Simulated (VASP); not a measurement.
Crystal: K2TaCl6.

```
K Ta Cl
1.0
     0.00000    4.99675    4.99675
     4.99675    0.00000    4.99675
     4.99675    4.99675    0.00000
K Ta Cl
2 1 6
Direct
  0.75000 0.75000 0.75000
  0.25000 0.25000 0.25000
  0.00000 0.00000 0.00000
  0.76010 0.23990 0.76010
  0.76010 0.23990 0.23990
  0.23990 0.76010 0.23990
  0.23990 0.76010 0.76010
  0.76010 0.76010 0.23990
  0.23990 0.23990 0.76010
```

* Program: VASP 6.6.1
* Task: relaxation of cell and atoms
* Functional: PBEsol
* Potentials or basis: VASP PAW PBE potentials, release 64 (K_sv, Ta_pv, Cl)
* Cutoff: 600 eV
* k mesh: 8 × 8 × 8
* Occupations: methfessel-paxton, width 0.1 eV
* Spin: no spin polarisation

At the start: pressure -0.8 GPa; volume 27.72 Å³/atom.

Question: Where does the relaxation end?

Answer: Over 9 steps the energy falls by 4.3 meV/atom and the volume is 26.09 Å³/atom (-5.9 %); space group Fm-3m (No. 225, to 0.05 Å).

Step by step:
| step | energy change (eV) | largest force (eV/Å) | pressure (GPa) | volume (Å³) |
| --- | --- | --- | --- | --- |
| 1 | 0.0000 | 0.0079 | -0.79 | 249.51 |
| 2 | -0.0112 | 0.2190 | 0.05 | 244.62 |
| 3 | -0.0113 | 0.2006 | -0.01 | 245.00 |
| 4 | -0.0216 | 0.1626 | -0.01 | 242.63 |
| 5 | -0.0379 | 0.0433 | 0.06 | 235.61 |
| 6 | -0.0382 | 0.0192 | 0.08 | 234.26 |
| 7 | -0.0382 | 0.0228 | 0.08 | 234.47 |
| 8 | -0.0380 | 0.0366 | -0.15 | 235.54 |
| 9 | -0.0384 | 0.0020 | 0.00 | 234.85 |

Final structure:
```cif
data_structure
_symmetry_space_group_name_H-M 'P 1'
_symmetry_Int_Tables_number 1
_cell_length_a 6.9253
_cell_length_b 6.9253
_cell_length_c 6.9253
_cell_angle_alpha 60.000
_cell_angle_beta 60.000
_cell_angle_gamma 60.000
_cell_volume 234.85
loop_
_atom_site_label
_atom_site_type_symbol
_atom_site_fract_x
_atom_site_fract_y
_atom_site_fract_z
_atom_site_occupancy
K1 K 0.75000 0.75000 0.75000 1
K2 K 0.25000 0.25000 0.25000 1
Ta1 Ta 0.00000 0.00000 0.00000 1
Cl1 Cl 0.75587 0.24413 0.75587 1
Cl2 Cl 0.75587 0.24413 0.24413 1
Cl3 Cl 0.24413 0.75587 0.24413 1
Cl4 Cl 0.24413 0.75587 0.75587 1
Cl5 Cl 0.75587 0.75587 0.24413 1
Cl6 Cl 0.24413 0.24413 0.75587 1
```

Caveat: the PAW data sets were made with another functional, which shifts forces and pressure a little; an odd number of electrons without spin polarisation forces a metal; a magnetic or distorted state may lie lower.

Time and hardware: the PBEsol cell relaxation behind this (9 atoms in its input) needed 6.8 min of wall time on 4 MPI ranks of AMD EPYC 9R45 (Zen 5). Launch command: `mpirun -np 4 vasp_std > vasp.out`. The host was shared with other jobs, which can slow a run.
